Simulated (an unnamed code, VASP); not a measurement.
## Cross-check of C (Fd-3m) between VASP and the unnamed code

One calculation is typed for both programs; each brings its own data sets. How far apart do they land? The cell is taken from a series of runs on this material, whose earlier steps may have relaxed, scaled, displaced or heated it; both programs get it as it stands.

Method: plane waves, with VASP 6.6.1 beside it; PBE, in the unnamed code.

### Step 1. The starting structure

Symmetry: Fd-3m, No. 227, cubic system. The conventional cell has a = 3.567 Å, b = 3.567 Å, c = 3.567 Å, α = 90.00°, β = 90.00°, γ = 90.00°. Nearest to C lie 4 C at 1.54 to 1.55 Å. That group holds within 0.01 Å; judged at 0.001 Å it is R-3m (No. 166).

### Step 2. VASP: single point, PBE

A single point takes one fixed geometry, so differences don't come from the geometry; what else differs is listed under the comparison.

Lines of VASP's logs that name or quote its potential files are left out.

Contents of INCAR:

```
SYSTEM = C
PREC = Accurate
ENCUT = 520
EDIFF = 1E-06
NELM = 120
ISMEAR = -1
SIGMA = 0.01
LREAL = .FALSE.
ALGO = Normal
GGA = PE
NBANDS = 24
LORBIT = 11
LWAVE = .FALSE.
LCHARG = .FALSE.
ISIF = 2
ISYM = 2
LASPH = .TRUE.
GGA_COMPAT = .FALSE.
EFERMI = MIDGAP
KPAR = 8
```

Contents of POSCAR:

```
C
1.0
    3.5667400000      0.0000000000      0.0000000000
    0.0000000000      3.5667400000      0.0000000000
    0.0000000000      0.0000000000      3.5667400000
C
8
Direct
    0.4997782000      0.4997782000      0.4997782000
    0.2502218000      0.2502218000      0.7502218000
    0.2502218000      0.7502218000      0.2502218000
    0.7502218000      0.2502218000      0.2502218000
    0.7502218000      0.7502218000      0.7502218000
    0.4997782000      0.9997782000      0.9997782000
    0.9997782000      0.4997782000      0.9997782000
    0.9997782000      0.9997782000      0.4997782000
```

Contents of KPOINTS:

```
Points of the shifted mesh
64
Reciprocal
 0.1250000000  0.1250000000  0.1250000000 1
 0.1250000000  0.1250000000  0.3750000000 1
 0.1250000000  0.1250000000  0.6250000000 1
 0.1250000000  0.1250000000  0.8750000000 1
 0.1250000000  0.3750000000  0.1250000000 1
 0.1250000000  0.3750000000  0.3750000000 1
 0.1250000000  0.3750000000  0.6250000000 1
 0.1250000000  0.3750000000  0.8750000000 1
 0.1250000000  0.6250000000  0.1250000000 1
 0.1250000000  0.6250000000  0.3750000000 1
 0.1250000000  0.6250000000  0.6250000000 1
 0.1250000000  0.6250000000  0.8750000000 1
 0.1250000000  0.8750000000  0.1250000000 1
 0.1250000000  0.8750000000  0.3750000000 1
 0.1250000000  0.8750000000  0.6250000000 1
 0.1250000000  0.8750000000  0.8750000000 1
 0.3750000000  0.1250000000  0.1250000000 1
 0.3750000000  0.1250000000  0.3750000000 1
 0.3750000000  0.1250000000  0.6250000000 1
 0.3750000000  0.1250000000  0.8750000000 1
 0.3750000000  0.3750000000  0.1250000000 1
 0.3750000000  0.3750000000  0.3750000000 1
 0.3750000000  0.3750000000  0.6250000000 1
 0.3750000000  0.3750000000  0.8750000000 1
 0.3750000000  0.6250000000  0.1250000000 1
 0.3750000000  0.6250000000  0.3750000000 1
 0.3750000000  0.6250000000  0.6250000000 1
 0.3750000000  0.6250000000  0.8750000000 1
 0.3750000000  0.8750000000  0.1250000000 1
 0.3750000000  0.8750000000  0.3750000000 1
 0.3750000000  0.8750000000  0.6250000000 1
 0.3750000000  0.8750000000  0.8750000000 1
 0.6250000000  0.1250000000  0.1250000000 1
 0.6250000000  0.1250000000  0.3750000000 1
 0.6250000000  0.1250000000  0.6250000000 1
 0.6250000000  0.1250000000  0.8750000000 1
 0.6250000000  0.3750000000  0.1250000000 1
 0.6250000000  0.3750000000  0.3750000000 1
 0.6250000000  0.3750000000  0.6250000000 1
 0.6250000000  0.3750000000  0.8750000000 1
 0.6250000000  0.6250000000  0.1250000000 1
 0.6250000000  0.6250000000  0.3750000000 1
 0.6250000000  0.6250000000  0.6250000000 1
 0.6250000000  0.6250000000  0.8750000000 1
 0.6250000000  0.8750000000  0.1250000000 1
 0.6250000000  0.8750000000  0.3750000000 1
 0.6250000000  0.8750000000  0.6250000000 1
 0.6250000000  0.8750000000  0.8750000000 1
 0.8750000000  0.1250000000  0.1250000000 1
 0.8750000000  0.1250000000  0.3750000000 1
 0.8750000000  0.1250000000  0.6250000000 1
 0.8750000000  0.1250000000  0.8750000000 1
 0.8750000000  0.3750000000  0.1250000000 1
 0.8750000000  0.3750000000  0.3750000000 1
 0.8750000000  0.3750000000  0.6250000000 1
 0.8750000000  0.3750000000  0.8750000000 1
 0.8750000000  0.6250000000  0.1250000000 1
 0.8750000000  0.6250000000  0.3750000000 1
 0.8750000000  0.6250000000  0.6250000000 1
 0.8750000000  0.6250000000  0.8750000000 1
 0.8750000000  0.8750000000  0.1250000000 1
 0.8750000000  0.8750000000  0.3750000000 1
 0.8750000000  0.8750000000  0.6250000000 1
 0.8750000000  0.8750000000  0.8750000000 1
```

PAW data sets: C (PBE family, release 64).

Launch:

```
$ mpirun -np 8 vasp_std
```

Numbers of over 12 decimals in the logs are rounded to 6 here.

The program printed:

```text
[banner, memory and clock lines left out]
running    8 mpi-ranks, on    1 nodes
 distrk:  each k-point on    1 cores,    8 groups
 distr:  one band on    1 cores,    1 groups

 POSCAR found type information on POSCAR C
 POSCAR found :  1 types and       8 ions
|                                                                             |
|           W    W    AA    RRRRR   N    N  II  N    N   GGGG   !!!           |
|           W    W   A  A   R    R  NN   N  II  NN   N  G    G  !!!           |
|           W    W  A    A  R    R  N N  N  II  N N  N  G       !!!           |
|           W WW W  AAAAAA  RRRRR   N  N N  II  N  N N  G  GGG   !            |
|           WW  WW  A    A  R   R   N   NN  II  N   NN  G    G                |
|           W    W  A    A  R    R  N    N  II  N    N   GGGG   !!!           |
|                                                                             |
|     For optimal performance we recommend to set                             |
|       NCORE = 2 up to number-of-cores-per-socket                            |
|     NCORE specifies how many cores store one orbital (NPAR=cpu/NCORE).      |
|     This setting can greatly improve the performance of VASP for DFT.       |
|     The default, NCORE=1 might be grossly inefficient on modern             |
|     multi-core architectures or massively parallel machines. Do your        |
|     Unfortunately you need to use the default for GW and RPA                |
|     calculations (for HF NCORE is supported but not extensively tested      |
|     yet).                                                                   |
|                                                                             |

 LDA part: xc-table for (Slater+PW92), standard interpolation
 POSCAR, INCAR and KPOINTS ok, starting setup
 FFT: planning ... GRIDC
 FFT: planning ... GRID_SOFT
 FFT: planning ... GRID
 WAVECAR not read
 entering main loop
       N       E                     dE             d eps       ncg     rms          rms(c)
DAV:   1     0.787555218253E+02    0.78756E+02   -0.17170E+04  3072   0.131E+03
DAV:   2    -0.701069281722E+02   -0.14886E+03   -0.14045E+03  4152   0.247E+02
DAV:   3    -0.752423586513E+02   -0.51354E+01   -0.51073E+01  3992   0.424E+01
DAV:   4    -0.752958059250E+02   -0.53447E-01   -0.53390E-01  3840   0.474E+00
DAV:   5    -0.752970183143E+02   -0.12124E-02   -0.12121E-02  3992   0.603E-01    0.111E+01
DAV:   6    -0.733804249012E+02    0.19166E+01   -0.12762E+00  3368   0.647E+00    0.664E+00
DAV:   7    -0.727355080797E+02    0.64492E+00   -0.14737E+00  3456   0.716E+00    0.150E+00
DAV:   8    -0.727417647203E+02   -0.62566E-02   -0.28935E-02  3888   0.100E+00    0.752E-02
DAV:   9    -0.727418958699E+02   -0.13115E-03   -0.36184E-04  3648   0.131E-01    0.351E-02
DAV:  10    -0.727419714530E+02   -0.75583E-04   -0.68377E-05  3744   0.633E-02    0.578E-03
DAV:  11    -0.727419706950E+02    0.75795E-06   -0.88548E-07  2792   0.597E-03
   1 F= -.72741971E+02 E0= -.72741971E+02  d E =0.000000E+00
```

Parts of OUTCAR (step 2):

```text
ion  position               nearest neighbor table
   1  0.500  0.500  0.500-   2 1.54   3 1.54   4 1.54   5 1.55
   2  0.250  0.250  0.750-   1 1.54   6 1.54   7 1.54   8 1.55
   3  0.250  0.750  0.250-   1 1.54   6 1.54   8 1.54   7 1.55
   4  0.750  0.250  0.250-   1 1.54   7 1.54   8 1.54   6 1.55
   5  0.750  0.750  0.750-   6 1.54   7 1.54   8 1.54   1 1.55
   6  0.500  1.000  1.000-   2 1.54   3 1.54   5 1.54   4 1.55
   7  1.000  0.500  1.000-   2 1.54   4 1.54   5 1.54   3 1.55
   8  1.000  1.000  0.500-   3 1.54   4 1.54   5 1.54   2 1.55

  LATTYP: Found a simple cubic cell.
 ALAT       =     3.5667400000

 Subroutine GETGRP returns: Found 12 space group operations
 (whereof  6 operations were pure point group operations)

The static configuration has the point symmetry C_3v.
 The point group associated with its full space group is D_3d.

   k-points           NKPTS =     64   k-points in BZ     NKDIM =     64   number of bands    NBANDS=     24

   dimension x,y,z NGX =    28 NGY =   28 NGZ =   28
   dimension x,y,z NGXF=    56 NGYF=   56 NGZF=   56

   ENCUT  =  520.0 eV  38.22 Ry    6.18 a.u.   6.63  6.63  6.63*2*pi/ulx,y,z

   NELECT =      32.0000    total number of electrons

 k-points in reciprocal lattice and weights: Points of the shifted mesh
   0.12500000  0.12500000  0.12500000       0.016
   0.12500000  0.12500000  0.37500000       0.016
   0.12500000  0.12500000  0.62500000       0.016
   0.12500000  0.12500000  0.87500000       0.016
   0.12500000  0.37500000  0.12500000       0.016
   0.12500000  0.37500000  0.37500000       0.016
   0.12500000  0.37500000  0.62500000       0.016
   0.12500000  0.37500000  0.87500000       0.016
   0.12500000  0.62500000  0.12500000       0.016
[...]
0.87500000  0.87500000  0.62500000       0.016
   0.87500000  0.87500000  0.87500000       0.016

 average (electrostatic) potential at core
       1 -45.3823       2 -45.3823       3 -45.3823       4 -45.3823       5 -45.3823
       6 -45.3823       7 -45.3823       8 -45.3823

 E-fermi :  11.9036

 k-point     1 :       0.1250    0.1250    0.1250
  band No.  band energies     occupation
    ...
     12       3.7999      2.00000
     13       3.7999      2.00000
     14       7.3433      2.00000
     15       9.0600      2.00000
     16       9.0600      2.00000
     17      14.6947      0.00000
     18      14.6947      0.00000
     19      14.6947      0.00000
     20      16.1910      0.00000
     21      16.1910      0.00000
    ...

 k-point     2 :       0.1250    0.1250    0.3750
  band No.  band energies     occupation
    ...
     12       4.5359      2.00000
     13       4.6632      2.00000
     14       4.8673      2.00000
     15       6.8452      2.00000
     16       7.6832      2.00000
     17      14.8947      0.00000
     18      15.5711      0.00000
     19      17.2473      0.00000
     20      17.2473      0.00000
     21      19.0629      0.00000
    ...

 k-point     3 :       0.1250    0.1250    0.6250
  band No.  band energies     occupation
    ...
     12       4.4956      2.00000
     13       4.6317      2.00000
     14       4.8708      2.00000
     15       6.8392      2.00000
     16       7.7312      2.00000
     17      14.9034      0.00000
     18      15.5573      0.00000
     19      17.2680      0.00000
     20      17.2680      0.00000
     21      19.0557      0.00000
    ...

  Total        0.6896529      0.6896529      0.6896529     -0.0193424     -0.0193424     -0.0193424
  in kB       24.3515606     24.3515606     24.3515606     -0.6829787     -0.6829787     -0.6829787
  external PRESSURE =      24.3515606 kB  Pullay stress =       0.0000000 kB

  energy-cutoff  :      520.00
  volume of cell :       45.37
      direct lattice vectors                 reciprocal lattice vectors
     3.566740000  0.000000000  0.000000000     0.280368067  0.000000000  0.000000000
     0.000000000  3.566740000  0.000000000     0.000000000  0.280368067  0.000000000
     0.000000000  0.000000000  3.566740000     0.000000000  0.000000000  0.280368067

 POSITION                                       TOTAL-FORCE (eV/Angst)
 -----------------------------------------------------------------------------------
      1.78258      1.78258      1.78258         0.058482      0.058482      0.058482
      0.89248      0.89248      2.67585        -0.058482     -0.058482     -0.058482
      0.89248      2.67585      0.89248        -0.058482     -0.058482     -0.058482
      2.67585      0.89248      0.89248        -0.058482     -0.058482     -0.058482
      2.67585      2.67585      2.67585        -0.058482     -0.058482     -0.058482
      1.78258      3.56595      3.56595         0.058482      0.058482      0.058482
      3.56595      1.78258      3.56595         0.058482      0.058482      0.058482
      3.56595      3.56595      1.78258         0.058482      0.058482      0.058482
 -----------------------------------------------------------------------------------
    total drift:                                0.000000      0.000000      0.000000

  FREE ENERGIE OF THE ION-ELECTRON SYSTEM (eV)
  ---------------------------------------------------
  free  energy   TOTEN  =       -72.7419706950 eV

  energy  without entropy=      -72.7419706950  energy(sigma->0) =      -72.74197069

 total charge
# of ion       s       p       d       tot
------------------------------------------
    1        0.829   1.748   0.000   2.577
    2        0.829   1.748   0.000   2.577
    3        0.829   1.748   0.000   2.577
    4        0.829   1.748   0.000   2.577
    5        0.829   1.748   0.000   2.577
    6        0.829   1.748   0.000   2.577
    7        0.829   1.748   0.000   2.577
    8        0.829   1.748   0.000   2.577
--------------------------------------------------
tot          6.634  13.983   0.000  20.616

[... 3 further parts left out ...]
```

The run ends at a pressure of 2.44 GPa, with forces up to 0.10 eV/Å.

### Step 3. The unnamed code: single point, PBE

The unnamed code runs on its default PAW (the set named soft_2) files.

The same cell, functional, mesh and smearing now go to the unnamed code.

Contents of input.yaml:

```yaml
crystal:
  lattice:
    - [3.56674, 0.0, 0.0]
    - [0.0, 3.56674, 0.0]
    - [0.0, 0.0, 3.56674]
  atoms:
    - { symbol: C, position: [0.4997781999948, 0.4997781999948, 0.4997781999948] }
    - { symbol: C, position: [0.2502218000052, 0.2502218000052, 0.7502218000052] }
    - { symbol: C, position: [0.2502218000052, 0.7502218000052, 0.2502218000052] }
    - { symbol: C, position: [0.7502218000052, 0.2502218000052, 0.2502218000052] }
    - { symbol: C, position: [0.7502218000052, 0.7502218000052, 0.7502218000052] }
    - { symbol: C, position: [0.4997781999948, 0.9997781999948, 0.9997781999948] }
    - { symbol: C, position: [0.9997781999948, 0.4997781999948, 0.9997781999948] }
    - { symbol: C, position: [0.9997781999948, 0.9997781999948, 0.4997781999948] }
basis:
  ecutwfc: 420.0
  ecutrho_ratio: 4
  xc_grid: 2
  fft_grid_basis: typed
  precision: f64
kpoints:
  mp_grid: { grid: [4, 4, 4], shift: [0.5, 0.5, 0.5] }
  band_path: { path: [VBM, CBM], npoints: 1 }
hamiltonian:
  pseudopotentials: { kind: paw }
scf:
  max_iter: 120
  self_checks: high
  occupations: { method: fermi_dirac, width: 0.01 }
checkpoint:
  write: "../host.point.run"
  compress: false
  write_wavefunctions: true
  write_every: 100000
```

Launch:

```
$ dft run input.yaml --threads 2 --pin off --max-ram 3768MiB --backend cpu --events-out ev --progress --plain --runs-dir out
```

The program printed:

```text
Engine: dft, aarch64-unknown-linux-gnu
Pseudopotentials: kind: paw
Pseudopotential: C, paw, valence charge 4, recommended cutoff 420 eV (normal), C.paw
Functional definition: PBE
  parameter kappa = 0.804
  parameter beta = 0.066725
  exchange = pbe_x(kappa = kappa, mu = beta*pi^2/3)
  correlation = pbe_c(beta = beta)
Crystal: 8 atoms, lattice volume = 45.375 Å³
Basis set: ecut = 420 eV, 895 PW (Γ), exchange–correlation on 48×48×48 points (8 copies of the dense FFT grid, shifted against one another)
Bands: 24, of which v1, the nominal top of the filled ones, is band 16 counted from 1 (15 counted from 0)
Symmetry: 48 space group operations
Space group: R-3m (ITA 166), of the structure as read, at distance tolerance 3.6e-5 Å
k-points: 10 of 64
Non-local potential: C, projectors of the file, l = 0: 2, l = 1: 2, l = 2: 1
PAW form: soft (Blöchl's): semilocal exchange-correlation on the pseudo side does not see the compensation charge
PAW one-centre angular grid: C, 110 points (default); XC on 64 Gauss nodes
Initial density: superposition of atomic densities (neutral atoms: chi_scale 0, normalization atom), corrected by the library's trained network
Initial wavefunctions: pseudopotential atomic-orbital guess
Functional: x = pbe(κ = 0.804, μ = 0.219515), c = pbe(β = 0.066725)
SCF iter   1: F=—  HF=-2006.462416 eV  |F-HF|=—  |Δ(HF+E_count)|=         —  Δρ=1.80e-3  dr2=4.26e-4  ethr=1.77e-3  ⟨swp⟩=5.6  Hψ=1134  notcnv=0
preconditioner: auto → Resta (q_TF=auto, 2.574 Å⁻¹)  ε∞=4.3  [insulator: Δε(μ)=5.600 eV  Ē_g=17.063 eV  σ=0.010 eV  W_gap=1.00  n_scr=18 (ndim 8)  ℏωp=31.2 eV  f_vac=0.000  D(μ)=0.00/eV (n_scr^D=0)  ε∞_Penn≈4.3]
SCF iter   2: F=—  HF=-2006.462537 eV  |F-HF|=—  |Δ(HF+E_count)|=   1.21e-4  Δρ=9.67e-4  dr2=1.22e-4  ethr=1.33e-6  ⟨swp⟩=2.2  Hψ=501  notcnv=0  defer=31
SCF iter   3: F=—  HF=-2006.462759 eV  |F-HF|=—  |Δ(HF+E_count)|=   2.22e-4  Δρ=6.13e-5  dr2=3.23e-7  ethr=3.80e-7  ⟨swp⟩=2.0  Hψ=408  notcnv=0  defer=31
SCF iter   4: F=—  HF=-2006.463011 eV  |F-HF|=—  |Δ(HF+E_count)|=   2.52e-4  Δρ=1.55e-5  dr2=2.16e-8  ethr=3.13e-10  ⟨swp⟩=5.5  Hψ=903  notcnv=0
iter 5 did not close the SCF: its close was put off for the readings that it lacked (scf_convergence_deferred on its scf_iter line)
SCF iter   5: F=-2006.463011 eV  HF=-2006.463011 eV  |F-HF|=2.15e-10  |Δ(HF+E_count)|=   6.03e-8  Δρ=7.84e-7  dr2=5.40e-11  ethr=6.74e-11  ⟨swp⟩=2.0  Hψ=346  notcnv=0
SCF iter   6: F=-2006.463011 eV  HF=-2006.463011 eV  |F-HF|=2.50e-12  |Δ(HF+E_count)|=  2.26e-10  Δρ=8.34e-8  dr2=8.58e-13  ethr=1.00e-12  ⟨swp⟩=1.0  Hψ=640  notcnv=0
SCF 1 converged in 6 iterations: F = -2006.463011 eV  dr2 = 8.58e-13
  greatest PAW one-centre occupation: 0.644 electrons in one spin orbital (limit 2), on the C atom at site 7 (counted from 0), in its partial waves of l = 0
NSCF: frozen V_eff on 32 k-points
NSCF: frozen V_eff on 32 k-points
[...]
SCF converged after 6 iterations
Free energy (F): -2006.463011 eV
Harris-Foulkes:  -2006.463011 eV  (|F-HF|=2.50e-12)
Internal energy: -2006.463011 eV  (E = F + TS)
E sigma→0 (E₀):  -2006.463011 eV
Fermi energy:    15.489927 eV
--- Per-component energies (eV) ---
  E_band       = 138.822804
  E_kinetic    = 738.143072
  E_local      = -489.598431  (includes V_loc(G=0)·N_el)
  E_nonlocal   = 213.262757
  E_hartree    = 107.072399
  E_xc         = -389.722654
  E_vxc        = -483.824703  (∫ρ·V_xc dr)
  E_paw        = -793.776042  (= ΣΔE_a)
  E_vpaw       = -53.304751  (= ΣTr[D̂ρ^β])
  E_aug_tail   = 0.000070  (compensation charges beyond the density's cutoff)
  E_ewald      = -1391.844183
  E_smearing   = -0.000000  (= −TS)
  E_closure    = -0.000000  (closes the sum)
  Σ components = -2006.463011   (vs F -2006.463011, Δ=0.00e0)
--- Band table (eV; the first three rows and the last of 10) ---
  k-point 0: bands = [... 12 lower, 7.3780, 10.9279, 12.6455, 12.6455, 18.2888, 18.2888, 18.2888, 19.7808, ... 4 higher]
  k-point 1: bands = [... 12 lower, 8.2465, 8.4477, 10.4279, 11.2658, 18.4869, 19.1617, 20.8368, 20.8368, ... 4 higher]
  k-point 2: bands = [... 12 lower, 8.2149, 8.4513, 10.4218, 11.3138, 18.4956, 19.1479, 20.8575, 20.8575, ... 4 higher]
  k-point 9: bands = [... 12 lower, 9.7993, 9.7993, 10.7589, 10.8103, 20.9288, 20.9480, 20.9480, 21.6677, ... 4 higher]
```

Run time: 2.8 s. Hardware: 2 threads of Arm Neoverse V2, shared host; peak memory 0.25 GiB.

### Step 4. Side by side

Known differences besides the potentials themselves: the cutoff is 420 eV in the unnamed code and 520 eV in VASP. Total energies have different zeros and are not compared.

Both answers:

```tsv
quantity	unnamed code	VASP	difference
gap on the k mesh (eV)	5.591	5.582	+0.009
```

A gap on the mesh is an upper bound, since the band edges may lie between its points.

### Step 5. Results

```
difference in gap on the k mesh (single point, PBE) : 0.0085 eV
```

What this shows: The difference in gap on the k mesh is 0.0085 eV (single point, PBE), within the 0.08 eV picked in this series as the mark of a large difference. Such differences can come from data sets, numerical settings and the points named under the comparisons, not from the functional's error against experiment.

[Lines on the potential files, build, host, timing and source positions are cut from VASP's logs without a mark.]

[Logs are printed without paths, hosts, clocks, repeated set-up lines and the standing remarks that a program may print on its own settings, such as how far it seeks lower states.]

[Hosts, paths, dates, database ids (printed as entryN), source tags and the programs' standing remarks are cut or masked in the printed files.]

[VASP runs that did not converge can be left out without a line of their own.]
